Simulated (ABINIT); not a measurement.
# BAs (F-43m) in ABINIT: a series of runs, part 2 of 2

ABINIT 10.8.3 (patched build).

### 4 Equation of state, PBEsol

run.abi

```
ndtset 7
getwfk -1
scalecart1 3*0.9795861087
scalecart2 3*0.9864848297
scalecart3 3*0.9932883884
scalecart4 3*1.0000000000
scalecart5 3*1.0066227096
scalecart6 3*1.0131594038
scalecart7 3*1.0196128224

pp_dirpath "./"
pseudos "As.GGA_PBE-JTH_sp.xml, B.GGA_PBE-JTH.xml"

acell 6.3832096775 6.3832096775 6.3832096775
rprim
     0.0000000000     0.7071067812     0.7071067812
     0.7071067812     0.0000000000     0.7071067812
     0.7071067812     0.7071067812     0.0000000000
ntypat 2
znucl 33 5
natom 2
typat 1 2
xred
     0.7500000000     0.7500000000     0.7500000000
     0.0000000000     0.0000000000     0.0000000000

ecut 15.0
pawecutdg 30.0

kptopt 1
ngkpt 10 10 10
nshiftk 1
shiftk 0.0 0.0 0.0

ixc -116133

nband 8
occopt 3
tsmear 0.05 eV

nstep 100
tolvrs 1.0e-9

iomode 3
prtwf 1
prtden 0
prteig 0
prtebands 0
enunit 2
```

Potentials or basis: JTH PAW PBE v2.0 sp.

Command:

```console
$ abinit run.abi > log 2>&1
```

Hardware: 1 thread of Arm Neoverse V1, shared host.

It converged, with:

```
Equilibrium volume                      : 13.63 Å³/atom
Bulk modulus                            : 141 GPa
Pressure derivative of the bulk modulus : 4.0
```

Energy against volume, from the lowest point:
```
volume (Å³/atom)  energy (meV/atom)
          12.809              24.27
          13.081              10.52
          13.354               2.59
          13.626               0.00
          13.899               2.24
          14.171               8.78
          14.444              19.28
```

Caveat: pressures at fixed basis lie under the slope of the energies; the PAW data sets were made with another functional, which shifts forces and pressure a little; this set keeps more shells in the core, which shifts pressures and gaps.

### 5 Band structure, r2SCAN

run.abi

```
# Datasets: ground state, then fixed potential
ndtset 2

# Pseudopotentials
pp_dirpath "./"
pseudos "As.LDA_PW-JTH_sp.xml, B.LDA_PW-JTH.xml"

# Structure
acell 3.3778490937 3.3778490937 3.3778490937 Angstrom
rprim
     0.0000000000     0.7071067812     0.7071067812
     0.7071067812     0.0000000000     0.7071067812
     0.7071067812     0.7071067812     0.0000000000
ntypat 2
znucl 33 5
natom 2
typat 1 2
xred
     0.7500000000     0.7500000000     0.7500000000
     0.0000000000     0.0000000000     0.0000000000

# Plane-wave basis
ecut 489.804952 eV
pawecutdg 36.0

# Exchange and correlation
ixc -497498
usekden 1
pawxcdev 0

# Bands and occupations
occopt 3
tsmear 0.05 eV

# SCF cycle
nstep 100

# Output
iomode 3
prtwf 0
prteig 0
prtebands 0
enunit 1
prtden1 1
prtkden1 1

# Dataset 1
kptopt1 1
ngkpt1 10 10 10
nshiftk1 1
shiftk1 0.0 0.0 0.0
nband1 8
tolvrs1 1.0e-7

# Dataset 2: bands along G-X-W-K-G-L-U-W-L-K
iscf2 -2
getden2 1
getkden2 1
nband2 12
nbdbuf2 2
tolwfr2 1.0e-12
kptopt2 -9
ndivsm2 6
prteig2 1
kptbounds2
     0.0000000000     0.0000000000     0.0000000000
     0.5000000000     0.0000000000     0.5000000000
     0.5000000000     0.2500000000     0.7500000000
     0.3750000000     0.3750000000     0.7500000000
     0.0000000000     0.0000000000     0.0000000000
     0.5000000000     0.5000000000     0.5000000000
     0.6250000000     0.2500000000     0.6250000000
     0.5000000000     0.2500000000     0.7500000000
     0.5000000000     0.5000000000     0.5000000000
     0.3750000000     0.3750000000     0.7500000000
```

Potentials or basis: JTH PAW LDA v2.0 sp.

Command:

```console
$ abinit run.abi > log 2>&1
```

Results (log left out):

| Item | Value |
| --- | --- |
| Free energy | 13.8657 eV |
| Pressure | 0.9 GPa |
| Band gap on the k mesh | 1.37 eV, indirect (least direct gap 3.47 eV) |
| Band gap along the path | 1.38 eV, indirect (least direct gap 3.47 eV) |
| Valence electrons inside the program's atomic spheres | As 2.86; B 1.74 |

Levels at the corners of the path, in eV from the valence-band top:
```csv
point,band 1,band 2,band 3,band 4,band 5,band 6,band 7,band 8
Γ,-16.16,0.00,0.00,0.00,3.47,3.47,3.47,5.16
X,-11.72,-9.07,-4.29,-4.29,1.61,1.69,12.26,12.26
W,-11.55,-8.62,-5.72,-5.44,5.80,6.54,7.26,7.49
K,-11.77,-8.68,-6.21,-3.67,2.29,6.06,9.92,10.49
Γ,-16.16,0.00,0.00,0.00,3.47,3.47,3.47,5.16
L,-13.15,-9.24,-1.93,-1.93,2.98,5.10,5.10,9.77
U,-11.77,-8.68,-6.21,-3.67,2.29,6.06,9.92,10.49
W,-11.55,-8.62,-5.72,-5.44,5.80,6.54,7.26,7.49
L,-13.15,-9.24,-1.93,-1.93,2.98,5.10,5.10,9.77
K,-11.77,-8.68,-6.21,-3.67,2.29,6.06,9.92,10.49
```

Caveat: totals of a meta-GGA on PAW files have another zero than those of a GGA; the PAW data sets were made with another functional, which shifts forces and pressure a little; this set keeps more shells in the core, which shifts pressures and gaps.

### 6 Equation of state, HCTH407

run.abi

```
ndtset 7
getwfk -1
scalecart1 3*0.9795861087
scalecart2 3*0.9864848297
scalecart3 3*0.9932883884
scalecart4 3*1.0000000000
scalecart5 3*1.0066227096
scalecart6 3*1.0131594038
scalecart7 3*1.0196128224

pp_dirpath "./"
pseudos "As.GGA_PBE-JTH.xml, B.GGA_PBE-JTH.xml"

acell 6.3832096775 6.3832096775 6.3832096775
rprim
     0.0000000000     0.7071067812     0.7071067812
     0.7071067812     0.0000000000     0.7071067812
     0.7071067812     0.7071067812     0.0000000000
ntypat 2
znucl 33 5
natom 2
typat 1 2
xred
     0.7500000000     0.7500000000     0.7500000000
     0.0000000000     0.0000000000     0.0000000000

ecut 408.170794 eV
pawecutdg 30.0

kptopt 1
ngkpt 10 10 10
nshiftk 1
shiftk 0.0 0.0 0.0

ixc 27

nband 13
occopt 3
tsmear 0.00183747

nstep 100
tolvrs 1.0e-9

iomode 3
prtwf 1
prtden 0
prteig 0
prtebands 0
enunit 2
```

Potentials or basis: JTH PAW PBE v2.0.

Command:

```console
$ abinit run.abi > log 2>&1
```

Hardware: 1 thread of Arm Neoverse V1, shared host.

It converged, with:

| Property | Result |
| --- | --- |
| Equilibrium volume | 13.91 Å³/atom |
| Bulk modulus | 129 GPa |
| Pressure derivative of the bulk modulus | 4.1 |

Energy against volume, from the lowest point:
```
volume (Å³/atom)  energy (meV/atom)
          12.809              40.15
          13.081              21.92
          13.354               9.48
          13.626               2.33
          13.899               0.00
          14.171               1.89
          14.444               7.74
```

Caveat: pressures at fixed basis lie under the slope of the energies; the PAW data sets were made with another functional, which shifts forces and pressure a little.

### 7 Overview

| task | level | potentials or basis | cutoff (eV) | fine-grid cutoff | V0 of scaled cells (Å³/atom) | B0 (GPa) |
| --- | --- | --- | --- | --- | --- | --- |
| equation of state | rPW86PBE | JTH PAW PBE v2.0 sp | 408 | 816.342 eV | - | - |
| equation of state | RPBE | JTH PAW PBE v2.0 | 408 | 816.342 eV | 14.20 | 125 |
| equation of state | PBEsol | JTH PAW PBE v2.0 sp | 408 | 816.342 eV | 13.63 | 141 |
| band structure | r2SCAN | JTH PAW LDA v2.0 sp | 490 | 979.61 eV | - | - |
| equation of state | HCTH407 | JTH PAW PBE v2.0 | 408 | 816.342 eV | 13.91 | 129 |

Alike in all rows: no spin polarisation; cell as given; k mesh 10 × 10 × 10; smearing fermi-dirac 0.05 eV.

Caveats: the PAW data sets were made with another functional, which shifts forces and pressure a little; pressures at fixed basis lie under the slope of the energies (some runs); this set keeps more shells in the core, which shifts pressures and gaps (some runs); the minimum lies near or beyond the end of the volumes run (some runs); totals of a meta-GGA on PAW files have another zero than those of a GGA (some runs).

Total energies depend on the potentials used, so only differences within one code and one set of settings carry meaning.

### 8 Comparison with measurements

Step 3. Measured bulk modulus of BAs: 148 GPa (quoted in “Basic Physical Properties of Cubic Boron Arsenide”, 2019, arxiv:1911.11281). This calculation gives 125 GPa (-15.7 %). The fit is for a static lattice scaled at fixed shape and fixed fractional positions.

Step 4. Against the measured bulk modulus of BAs, 148 GPa (quoted in “Basic Physical Properties of Cubic Boron Arsenide”, 2019, arxiv:1911.11281), the calculated 141 GPa is off by -4.8 %. The fit is for a static lattice scaled at fixed shape and fixed fractional positions.

Step 6. Measured bulk modulus of BAs: 148 GPa (quoted in “Basic Physical Properties of Cubic Boron Arsenide”, 2019, arxiv:1911.11281). This calculation gives 129 GPa (-13.0 %). The fit is for a static lattice scaled at fixed shape and fixed fractional positions.
